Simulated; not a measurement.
The system is PbSe (Clausthalite).

```xyz
2
Lattice="0.0000 3.0606 3.0606 3.0606 0.0000 3.0606 3.0606 3.0606 0.0000" Properties=species:S:1:pos:R:3 pbc="T T T"
Pb    0.0000    0.0000    0.0000
Se    3.0606    3.0606    3.0606
```

Base run:

| Property | Result |
| --- | --- |
| Program | unnamed code |
| Functional | RPBE |
| Potentials or basis | all-electron LAPW, scalar-relativistic |
| Cutoff | 187 eV |
| Density cutoff | 750 eV |
| Basis error allowed | 0.001 eV/atom |
| k mesh | 8 × 8 × 8 |
| Occupations | fermi-dirac, width 0.05 eV |
| Spin | no spin polarisation |

Its results: band gap on the k mesh 0.37 eV, direct; pressure 4.2 GPa.

After a change of settings the same cell gave: band gap on the k mesh 0.58 eV, direct; pressure 1.5 GPa. Which change was it?
A. functional from RPBE to PBE; occupations from fermi-dirac, width 0.05 eV to gaussian, width 0.1 eV
B. functional from RPBE to revPBE
C. functional from RPBE to r2SCAN
D. functional from RPBE to BLYP

C.

r2SCAN gives the wider gap, since meta-GGAs in the generalised Kohn-Sham scheme recover part of the derivative discontinuity.

Caveats: spin-orbit coupling is left out, which as a rule narrows the gap of such compounds by several tenths of an eV.

Not every run made on this cell is shown here.

Wall time of the runs with 2 atoms in the input: PBE single point, 4.2 s; revPBE band structure, 7 s; BLYP band structure, 8.1 s; RPBE band structure, 11 s; r2SCAN band structure, 20 s. They ran on one thread of various AMD EPYC, Arm Neoverse and Intel Xeon processors. This isn't a like-for-like benchmark. The hosts were shared, so the times are rough. The program was a development build.
